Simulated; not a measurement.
A trial structure of Te₄Pt₃ was built thus: random cell by space group and Wyckoff sites (F-43m, No. 216). The dimensions are guesses.

```cif
data_structure
_symmetry_space_group_name_H-M 'P 1'
_symmetry_Int_Tables_number 1
_cell_length_a 6.3476
_cell_length_b 6.3476
_cell_length_c 6.3476
_cell_angle_alpha 60.000
_cell_angle_beta 60.000
_cell_angle_gamma 60.000
_cell_volume 180.85
loop_
_atom_site_label
_atom_site_type_symbol
_atom_site_fract_x
_atom_site_fract_y
_atom_site_fract_z
_atom_site_occupancy
Te1 Te 0.60615 0.60615 0.60615 1
Te2 Te 0.60615 0.60615 0.18156 1
Te3 Te 0.60615 0.18156 0.60615 1
Te4 Te 0.18156 0.60615 0.60615 1
Pt1 Pt 0.00000 0.00000 0.00000 1
Pt2 Pt 0.25000 0.25000 0.25000 1
Pt3 Pt 0.75000 0.75000 0.75000 1
```

Theory: DFT PBE, scalar-relativistic, plane waves, PAW. Cutoff 420 eV, Gaussian smearing, Γ-centred meshes. Cell and atoms relax first on a coarse mesh and then on a finer one. In between, the cell is made exact in the group found at 0.06 Å. In metals the finer mesh still leaves noise of several meV/atom or more. The steps can't lower the symmetry of their start. No spin polarisation.

A guess keeps its type if space group and coordination stay and the shape of the cell changes little (axis ratios within about 15 %, angles within 6°); the volume may change.

Question: Does it keep its structure type, or change into something else?

Answer: It keeps its type. The symmetry stays F-43m (No. 216). The volume per atom grows by 38.8 %, from 25.8 to 35.9 Å³. The shortest distance goes from 2.24 Å (Te–Pt) to 2.50 Å (Te–Pt). Counting neighbours within 15 % of an atom's shortest distance, the start has Pt 4/16/20, Te 1 and the end Pt 4/16/20, Te 1.

Energies over the elements count from the elements' standard structures at the same level, with no fitted energy shifts.

Question: At what energy does it end?

Answer: +1.44 eV/atom. The separate elements lie lower, so it is unstable against them.

The last run used an 8×8×8 mesh for its 7-atom cell and Gaussian smearing of 0.10 eV. These runs have no spin–orbit coupling, which can matter for Pt and Te. The reference form of Te is held partly by dispersion forces, which this level lacks. A structure relaxed within its symmetry needn't be a true minimum. Another cell of Te4Pt3 relaxed alike, in R-3m (a cell as deposited in COD), lies 1.81 eV/atom lower, so this cell isn't the stable form at this level.

In counts of neighbours, a slash parts the counts of unlike sites.

Wall time of the runs with 7 atoms in the input, where recorded: PBE single point, 6.7 s; PBE cell relaxation (3 runs), 73 s to 9.3 min each. They ran on one thread of Intel Xeon Platinum 8259CL (Skylake/Cascade Lake). Launch command: `dft run input.yaml --threads 1 --pin off --max-ram 2560MiB --backend cpu --events-out ev --progress --plain --runs-dir out`. This isn't a like-for-like benchmark. The hosts were shared, so the times are rough. The program was a development build.
